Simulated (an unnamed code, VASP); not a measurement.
This is a calculation of TiS2 for the unnamed code.

File input.yaml:

```yaml
crystal:
  lattice:
    - [3.412, 0.0, 0.0]
    - [-1.706, 2.9548786777, 0.0]
    - [0.0, 0.0, 5.695]
  atoms:
    - { symbol: Ti, position: [0.017796, -0.002728, -0.000224] }
    - { symbol: S, position: [0.669404, 0.332651, 0.749459] }
    - { symbol: S, position: [0.339829, 0.659527, 0.255537] }
hamiltonian:
  xc: pbe
  pseudopotentials: { kind: paw }
kpoints:
  mp_grid: { grid: [9, 9, 5] }
scf:
  occupations: { method: fermi_dirac, width: 0.05 }
output:
  forces: true
  stress: true
  eigenvalues: true
```

Potentials or basis: unnamed-code PAW.

Run with:

```sh
$ dft run input.yaml --threads 1 --pin off --max-ram 3584MiB --backend cpu --events-out ev --progress --plain --runs-dir out
```

Task: Set up the same calculation for VASP 6.6.1. Potentials there: VASP PAW PBE potentials, release 64 (Ti_sv, S).

Result: As run (the cutoff follows the program's own potentials):

Contents of INCAR:

```
SYSTEM = TiS2
PREC     = Accurate       ! precision mode
ENCUT    = 520            ! plane-wave cutoff, eV
EDIFF    = 1E-7           ! SCF threshold, eV
ISMEAR   = -1             ! smearing method
SIGMA    = 0.05           ! smearing width, eV
LREAL    = .False.        ! projectors in reciprocal space
LASPH    = .True.         ! aspherical terms in the spheres
NELM     = 60             ! most SCF steps
ALGO     = Normal         ! electronic algorithm
ISIF     = 2              ! what is computed and relaxed
LWAVE    = .False.        ! write WAVECAR
LCHARG   = .False.        ! write CHGCAR
GGA      = PE             ! functional
NBANDS   = 19             ! bands
```

Contents of KPOINTS:

```
regular mesh
0
Gamma
  9 9 5
  0 0 0
```

The input POSCAR:

```
TiS2
1.0
    3.4120000000      0.0000000000      0.0000000000
   -1.7060000000      2.9548786777      0.0000000000
    0.0000000000      0.0000000000      5.6950000000
Ti S
1 2
Direct
    0.0177960000     -0.0027280000     -0.0002240000
    0.6694040000      0.3326510000      0.7494590000
    0.3398290000      0.6595270000      0.2555370000
```

Potentials or basis: VASP PAW PBE potentials, release 64 (Ti_sv, S).

Command:

```console
$ cat potpaw_PBE.64/Ti_sv/POTCAR potpaw_PBE.64/S/POTCAR > POTCAR
$ mpirun -np 1 vasp_std > vasp.out
```

Both were run:

|  | VASP | unnamed code | unnamed code less VASP |
| --- | --- | --- | --- |
| gap on the k mesh at the Fermi level (eV) | none | none | - |
| pressure (GPa) | -0.6 | -0.5 | +0.05 |
| largest component of the traceless stress (GPa) | 0.62 | 0.61 | -0.002 |
| rms of the force components (eV/Å) | 0.188 | 0.190 | +0.0017 |

Atom by atom the forces differ by 0.003 eV/Å (rms over components). A gap of «none» marks a metal or a gap that the smearing closes.

Time and hardware:

- unnamed code: 9.6 s of wall time on 1 thread of an Intel Xeon at 2.3 GHz, started by `dft run input.yaml --threads 1 --pin off --max-ram 3584MiB --backend cpu --events-out ev --progress --plain --runs-dir out`.

Each run was timed once on a host shared with other jobs, which can slow it. A time includes anything else that the run computed. The unnamed code was a development build. These times show the scale of the cost.
